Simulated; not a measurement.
A crystal relaxed with r2SCAN in a PAW code has space group Pa-3 (No. 205) and a = 5.971 Å.

```json
{"atom": "Xx", "site": "4a", "x": "0.0000", "y": "0.5000", "z": "0.5000"}
{"atom": "Se", "site": "8c", "x": "0.3802", "y": "0.1198", "z": "0.8802"}
```

The r2SCAN gap is indirect, 0.50 eV (Γ–X (0.83 of the way from Γ) to Γ), below the direct gap of 0.81 eV at Γ. The PBE gap is indirect, 0.35 eV (Γ–X (0.80 of the way from Γ) to Γ), below the direct gap of 0.70 eV at Γ. The LDA gap is indirect, 0.30 eV (Γ–X (0.83 of the way from Γ) to Γ), below the direct gap of 0.65 eV at Γ. Meshes: r2SCAN 4×4×4, PBE 4×4×4, LDA 4×4×4.

Task: Which element is Xx?
A. Os
B. Fe
C. Ru

Result: C. Xx is Ru: RuSe₂ (Pa-3) from a database of computed structures. Ru is surrounded by 6 Se at 2.49 Å; Se is surrounded by 1 Se at 2.48 Å and 3 Ru at 2.49 Å.

Calculated for a static, non-magnetic cell.

The runs are scalar-relativistic, without spin-orbit coupling.

Where an edge lies off the special points, it is a point of the mesh or the k point where a search put PBE's edge or least direct gap, reused for the other functionals, whose own edges may lie a little apart; PBE's own value is read along its path and can be a few hundredths of an eV high.

Wall-clock times with 12 atoms in the input: LDA single point, 9.8 s; r2SCAN single point, 23 s; PBE band structure, 28 s; PBE relaxation, 32 s; r2SCAN relaxation, 62 s. They ran on 4 threads of Arm Neoverse N1. Each time covers all that its run computed. The hosts were shared, and the program was a development build.
